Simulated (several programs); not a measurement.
## Many methods on one cell: Na3YCl6 (R-3)

Na3YCl6 (R-3) from a database structure, relaxed with r2SCAN in the unnamed code, was computed with several methods. Space group R-3 (No. 148), trigonal; conventional cell a = 7.004 Å, c = 18.751 Å, 26.55 Å³ an atom. Na has 6 Cl at 2.74–2.95 Å; Na has 6 Cl at 2.80 Å; Y has 6 Cl at 2.64 Å; Cl has 1 Y at 2.64 Å and 3 Na at 2.74–2.95 Å. The values are computed, spin-unpolarised, and not measurements.

Space group R-3:H (No. 148). a = 7.004 Å, b = 7.004 Å, c = 18.751 Å, α = 90.00°, β = 90.00°, γ = 120.00°
```json
{"atom": "Na", "site": "6c", "symmetry": "3.", "x": "0.6667", "y": "0.3333", "z": "0.1368"}
{"atom": "Na", "site": "3b", "symmetry": "-3.", "x": "0.3333", "y": "0.6667", "z": "0.1667"}
{"atom": "Y", "site": "3a", "symmetry": "-3.", "x": "0.0000", "y": "0.0000", "z": "0.0000"}
{"atom": "Cl", "site": "18f", "symmetry": "1", "x": "0.9760", "y": "0.3547", "z": "0.2473"}
```

Gaps and times are for a single point on this cell; volume and bulk modulus come from each method's own relaxation or energy curve at fixed shape, which is too stiff where a cell has free coordinates or axes. Times are rough, from shared hosts (Arm Neoverse N1; Intel Xeon 6975P-C). A double dagger marks a value from a curve with shape and coordinates held. PM6 (MOPAC), PM7 (MOPAC), GFN1-xTB (tblite), GFN2-xTB (tblite) treat a cluster of cells at its zone centre, which samples few k points: where these miss a band edge, the gap comes out too large for that reason alone. Gaps from k meshes are read at a limited set of points (mesh, symmetry points, PBE's band edges), so each method's own least gap may be somewhat smaller. xTB and the PM methods were fitted mostly to molecules, and can miss a solid's gap by electronvolts. Minimal bases can be far off for gaps. Times of the plane-wave ladder aren't listed, since it ran on unlike processors and cards. d marks a direct gap, i an indirect one (no mark: not told apart), a dash a value that wasn't computed or didn't pass its checks.

```json
{"method": "PBEsol", "kind": "semilocal", "gap (eV)": "–", "own volume (Å³/atom)": "26.38", "bulk modulus (GPa)": "–", "atoms computed": "10", "processor time": "–"}
{"method": "light PBE (260 eV and a coarse mesh)", "kind": "light plane-wave", "gap (eV)": "5.30 i", "own volume (Å³/atom)": "–", "bulk modulus (GPa)": "–", "atoms computed": "10", "processor time": "6.1 s"}
{"method": "LDA", "kind": "semilocal", "gap (eV)": "5.09 i", "own volume (Å³/atom)": "24.58", "bulk modulus (GPa)": "–", "atoms computed": "10", "processor time": "–"}
{"method": "GFN1-xTB (tblite)", "kind": "tight binding", "gap (eV)": "3.38", "own volume (Å³/atom)": "–", "bulk modulus (GPa)": "–", "atoms computed": "cluster", "processor time": "–"}
{"method": "GFN2-xTB (tblite)", "kind": "tight binding", "gap (eV)": "3.13", "own volume (Å³/atom)": "–", "bulk modulus (GPa)": "–", "atoms computed": "cluster", "processor time": "–"}
{"method": "PBE", "kind": "semilocal", "gap (eV)": "5.30 i", "own volume (Å³/atom)": "27.63", "bulk modulus (GPa)": "31‡", "atoms computed": "10", "processor time": "–"}
{"method": "PM7 (MOPAC)", "kind": "semi-empirical", "gap (eV)": "12.04", "own volume (Å³/atom)": "27.57‡", "bulk modulus (GPa)": "51‡", "atoms computed": "cluster", "processor time": "–"}
{"method": "PBE+SOC", "kind": "semilocal", "gap (eV)": "5.28 i", "own volume (Å³/atom)": "–", "bulk modulus (GPa)": "–", "atoms computed": "10", "processor time": "–"}
{"method": "r2SCAN", "kind": "semilocal", "gap (eV)": "5.86 i", "own volume (Å³/atom)": "26.55", "bulk modulus (GPa)": "34‡", "atoms computed": "10", "processor time": "–"}
{"method": "PBE/SZV (CP2K)", "kind": "small basis", "gap (eV)": "4.62 i", "own volume (Å³/atom)": "26.94‡", "bulk modulus (GPa)": "36‡", "atoms computed": "10", "processor time": "–"}
{"method": "PM6 (MOPAC)", "kind": "semi-empirical", "gap (eV)": "9.14", "own volume (Å³/atom)": "–", "bulk modulus (GPa)": "–", "atoms computed": "cluster", "processor time": "–"}
{"method": "PBE/DZVP (CP2K)", "kind": "small basis", "gap (eV)": "5.24 i", "own volume (Å³/atom)": "27.20‡", "bulk modulus (GPa)": "32‡", "atoms computed": "10", "processor time": "–"}
{"method": "PBE0", "kind": "hybrid", "gap (eV)": "7.54 i", "own volume (Å³/atom)": "–", "bulk modulus (GPa)": "–", "atoms computed": "10", "processor time": "–"}
{"method": "HSE06", "kind": "hybrid", "gap (eV)": "6.78 i", "own volume (Å³/atom)": "–", "bulk modulus (GPa)": "–", "atoms computed": "10", "processor time": "–"}
{"method": "DDH-PBE0", "kind": "hybrid", "gap (eV)": "8.73 i", "own volume (Å³/atom)": "–", "bulk modulus (GPa)": "–", "atoms computed": "10", "processor time": "–"}
{"method": "r2SCAN0", "kind": "hybrid", "gap (eV)": "7.90 i", "own volume (Å³/atom)": "–", "bulk modulus (GPa)": "–", "atoms computed": "10", "processor time": "–"}
```

Against HSE06 (6.78 eV) and with closed or daggered gaps left aside, the nearest gap at the points sampled is that of PBE0 (+0.76 eV) and the farthest that of PM7 (MOPAC) (+5.26 eV). HSE06 is only a yardstick of convenience: for gaps this wide it usually falls short of measured ones, so a larger value can be the better one.

Volumes against r2SCAN's: PBEsol -0.6 %, LDA -7.5 %, PBE +4.0 %.

Runs without a result: GLLB-SC (GPAW) (single point, out of time).

Only the rows marked +SOC include spin-orbit coupling.
